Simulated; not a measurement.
ZrRh: from pressures at one cell to lattice constants

```
Zr Rh
1.0
     3.28272    0.00000    0.00000
     0.00000    3.28272    0.00000
     0.00000    0.00000    3.28272
Zr Rh
1 1
Cartesian
  1.6414 1.6414 1.6414
  0.0000 0.0000 0.0000
```

The cell is the one relaxed in the Materials Project (mp-2808), not relaxed further here; entries there can be hypothetical.

Spin polarisation is left out, and whether a magnetic state lies lower isn't shown here.

All-electron LAPW, scalar-relativistic.

Settings: a Γ-centred 12×12×12 k mesh, Fermi–Dirac smearing of 0.05 eV, basis error target 1 meV/atom, no spin polarisation.

With r²SCAN, a Birch–Murnaghan fit over five volumes gives V0 = 17.64 Å³/atom, B0 = 174.8 GPa and B0′ = 4.32. At the listed cell (17.69 Å³/atom) the functionals give these pressures:

```tsv
functional	P (GPa)
r²SCAN	-0.47
LDA	-8.67
PBEsol	-4.61
PBE	1.73
```

(1) Taking the stiffness at this cell, B = B0 + B0′P = 172.8 GPa, to hold for all functionals, estimate each one's zero-pressure volume for this shape.

(2) A second PBE run at V/V(cell) = 1.04 gives -4.49 GPa. Use both PBE points to improve its estimate.

Results:

(1) Murnaghan's form from the cell, V0 = V (1 − B0′P/B)^(−1/B0′), gives LDA 16.90, PBEsol 17.25, PBE 17.87 Å³/atom, against 17.64 for r²SCAN; in length, LDA -1.4 %, PBEsol -0.7 %, PBE +0.4 % from r²SCAN. Each functional's own stiffness differs, by 20 to 30 % at times, and the shifts of volume are uncertain by as much.

(2) The mean modulus over that step is −ΔP/Δln V = 159 GPa. A Murnaghan curve with the same B0′ through both points has B0 = 165 GPa and V0 = 17.87 Å³/atom, which confirms the first estimate of 17.87.

Run times: 9 timed runs behind this (inputs of 2 atoms) took 14 to 20 s of wall time each (median 16 s), on one thread (processor not recorded). The program was a development build.
